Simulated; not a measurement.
**Ag2S under changes of volume**

One of the cells (20.325 Å³/atom); the others are scaled copies at fixed shape and fractional positions:

```
Ag S
1.0
     0.00000    3.12399    3.12399
     3.12399    0.00000    3.12399
     3.12399    3.12399    0.00000
Ag S
2 1
Direct
  0.25000 0.25000 0.25000
  0.75000 0.75000 0.75000
  0.00000 0.00000 0.00000
```

The cell is a database's computed one.

```yaml
Program: an electronic-structure code
Functional: PBE
Potentials_or_basis: built-in PAW
Cutoff: "420 eV (not typed: the program's choice for these potentials)"
k_mesh: 7 × 7 × 7
Occupations: fermi-dirac, width 0.05 eV
Spin: no spin polarisation
```

```tsv
volume (Å³/atom)	energy over the lowest point (meV/atom)	pressure (GPa)
19.106	?	?
19.512	5.14	2.5
19.919	0.78	1.0
20.325	0.00	-0.3
20.732	2.39	-1.5
21.138	7.58	-2.6
21.545	15.23	-3.5
```

Question: What does the run at 19.106 Å³/atom give?

Answer: Energy over the lowest point 13.56 meV/atom; pressure 4.2 GPa.

Worked out: A Birch-Murnaghan fit of order 3 (a polynomial in V^(-2/3)) to the other rows has its minimum at 20.21 Å³/atom with B0 = V·E''(V) = 64 GPa and B' = 5.2. It gives 13.55 meV/atom at 19.106 Å³/atom, against the run's 13.56, and -dE/dV = 4.2 GPa, against 4.2.

Energies are extrapolated to zero smearing.

Time and hardware: 7 timed runs behind this (PBE single point; inputs of 3 atoms) took 2.5 to 4.4 s of wall time each (median 2.9 s), on one thread of Intel Xeon at 2.3 GHz. Launch command: `dft run input.yaml --threads 1 --pin off --max-ram 3584MiB --backend cpu --events-out ev --progress --plain --runs-dir out`. The hosts were shared, and the program was a development build.
